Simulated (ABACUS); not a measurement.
Wanted: an ASE script for an ABACUS 3.10.1 run.

| Quantity | Value |
| --- | --- |
| Task | single point |
| Functional | PBE |
| Potentials or basis | PseudoDojo NC SR 0.4.1 PBE standard |
| Cutoff | 1361 eV |
| Density cutoff | 5442 eV |
| Basis | DZP LCAO (the cutoffs set its grid) |
| k mesh | 5 × 5 × 4 |
| Occupations | fermi-dirac, width 0.05 eV |
| Spin | no spin polarisation |
| Radial cutoff of the potentials (pseudo_rcut) | 7 bohr |
| Orbital files | Ga Ga_confined-atom_8au_2s2p2d.orb, O O_confined-atom_6au_2s2p1d.orb |
| SCF threshold on the density | 1e-07 |
| Max SCF steps | 100 |
| Eigensolver | genelpa |
| Mixing | broyden |
| Mixing share | 0.7 |
| Symmetry key | 1 |
| Bands | 53 |

The structure of Ga2O3 lies in POSCAR:

```
Ga2O3
1.0
    2.3189664963      1.1574187794      4.6289200189
   -2.5499678591      1.3298849631      4.7008927581
    0.0330532380     -3.1846222254      4.8905304058
Ga O
4 6
Direct
    0.3553244100      0.3576517600      0.3548632800
    0.1425823200      0.1442742200      0.1480931700
    0.6468463500      0.6419328800      0.6452237600
    0.8592894300      0.8523076500      0.8544967900
    0.5515900100      0.9481765900      0.2505836600
    0.2498911000      0.5524962900      0.9485709500
    0.9446932100      0.2544862100      0.5497006100
    0.4476117200      0.0548504200      0.7469451800
    0.7492186700      0.4434973300      0.0559413900
    0.0529527900      0.7503266700      0.4455812100
```

The cell isn't the ideal one: cell strained by +0.06 along c.

One way to write it, as run:

run_abacus.py

```python
"""ABACUS run from a structure file: ASE reads it, the script writes STRU, KPT and INPUT."""
import re
import subprocess
from ase.io import read
from ase.units import Bohr

atoms = read("POSCAR")
atoms = atoms[(-atoms.numbers).argsort(kind="stable")]  # ABACUS lists atoms element by element
pseudo = {'Ga': 'Ga.upf', 'O': 'O.upf'}
orbital = {'Ga': 'Ga_confined-atom_8au_2s2p2d.orb', 'O': 'O_confined-atom_6au_2s2p1d.orb'}
magmoms = None
kmesh = [5, 5, 4]
params = {
    'suffix': 'Ga2O3',
    'calculation': 'scf',
    'basis_type': 'lcao',
    'pseudo_dir': './',
    'orbital_dir': './',
    'symmetry': 1,
    'dft_functional': 'pbe',
    'ecutwfc': 100,
    'pseudo_rcut': 7,
    'nspin': 1,
    'nbands': 53,
    'ks_solver': 'genelpa',
    'smearing_method': 'fd',
    'smearing_sigma': 0.00367493,
    'scf_thr': 1e-07,
    'scf_nmax': 100,
    'mixing_type': 'broyden',
    'mixing_beta': 0.7,
    'cal_force': 1,
    'cal_stress': 1,
    'out_mul': 1,
    'out_chg': 1,
    'out_pot': 2,
    'out_elf': 1,
}

symbols = atoms.get_chemical_symbols()
elements = list(dict.fromkeys(symbols))
lines = ["ATOMIC_SPECIES"] + [f"{e} {atoms.get_masses()[symbols.index(e)]:.4f} {pseudo[e]}" for e in elements]
if orbital:
    lines += ["", "NUMERICAL_ORBITAL"] + [orbital[e] for e in elements]
lines += ["", "LATTICE_CONSTANT", f"{1 / Bohr:.10f}", "", "LATTICE_VECTORS"]
lines += [" ".join(f"{x:.10f}" for x in v) for v in atoms.cell]
lines += ["", "ATOMIC_POSITIONS", "Direct"]
for e in elements:
    lines += ["", e, "0.0", str(symbols.count(e))]
    for i, p in enumerate(atoms.get_scaled_positions(wrap=False)):
        if symbols[i] == e:
            mag = "" if magmoms is None else " mag " + " ".join(str(x) for x in (magmoms[i] if isinstance(magmoms[i], list) else [magmoms[i]]))
            lines.append(" ".join(f"{x:.10f}" for x in p) + " 1 1 1" + mag)
open("STRU", "w").write("\n".join(lines) + "\n")
open("KPT", "w").write("K_POINTS\n0\nGamma\n%d %d %d 0 0 0\n" % tuple(kmesh))
open("INPUT", "w").write("INPUT_PARAMETERS\n" + "".join(f"{k:<20s}{v}\n" for k, v in params.items()))

done = subprocess.run(['mpirun', '-np', '4', 'abacus'])
if done.returncode:
    raise SystemExit(done.returncode)
log = open("OUT.Ga2O3/running_scf.log").read()
print("final energy (eV):", re.findall(r"FINAL_ETOT_IS (\S+)", log))
```

Potentials or basis: PseudoDojo NC SR 0.4.1 PBE standard, DZP LCAO (the cutoffs set its grid).

The run is started by

```sh
$ OMP_NUM_THREADS=1 python run_abacus.py > log
```

Results of the run:

```yaml
Pressure: 3.8 GPa
Largest_force: 1.270 eV/Å
Band_gap_on_the_k_mesh: 1.98 eV, indirect (least direct gap 2.11 eV)
Mulliken_charges: Ga +0.86, +0.88; O -0.62, -0.54, -0.57 e
```

Caveat: the atomic orbitals were generated for these runs and aren't a published set; Mulliken charges move with the basis; an odd mesh through Γ misses points on the zone boundary, where band edges often lie; the basis of atomic orbitals isn't converged, which shifts pressures, moduli and gaps; forces of over 1 eV/Å show positions far from the minimum, so gaps and moduli don't describe the material at rest.

Run time: 34 s on 4 MPI ranks on Intel(R) Xeon(R) 6975P-C (Granite Rapids) (shared host), peak memory 0.68 GiB a rank.
